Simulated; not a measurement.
SCF questions for MgO

We look at MgO: a measured crystal structure (space group Fm-3m), with 2 atoms per cell. Source: COD entry 9007058, which need not be the ambient phase.

```
Mg O
1.0
     0.00000    2.10610    2.10610
     2.10610    0.00000    2.10610
     2.10610    2.10610    0.00000
Mg O
1 1
Direct
  0.00000 0.00000 0.00000
  0.50000 0.50000 0.50000
```

Site labels below count the atoms in this order, from 1.

The calculation used a development build ahead of 0.2.0, DFT, LDA, PAW, plane waves, scalar-relativistic.

```
Plane-wave cutoff : 420 eV
k-point mesh      : 8×8×8 (Γ-centred)
Occupations       : Fermi–Dirac smearing, 0.02 eV
Valence electrons : 16
Spin              : off
```

The starting density is a sum of atomic densities corrected by a trained network, so it is already close to self-consistency.

Gaps of semilocal functionals run low against measured ones.

Default run: converged in 6 iterations, with a gap of 4.66 eV on the k-mesh. The search for lower states is off, and runs that name a mixer don't switch to direct minimisation.

Outcome with Broyden, β 0.1, history 16, no preconditioner (limit 60 iterations)?

Converged in 8 iterations: the same free energy.

Outcome with 0 bands beyond the filled ones (limit 60 iterations)?

Input refused. inconsistent input (scf.n_extra_bands, scf.occupations.method): n_bands = 8 leaves no empty band above the 8 bands per channel that the deck's 16 electrons occupy, and the occupations search for the Fermi level (a smearing at a finite width, or tetrahedra): [...]

Outcome with Fermi–Dirac width 0.01 eV, no switch to direct minimisation (limit 60 iterations)?

Converged in 6 iterations: free energy unchanged, zero-width estimate unchanged.
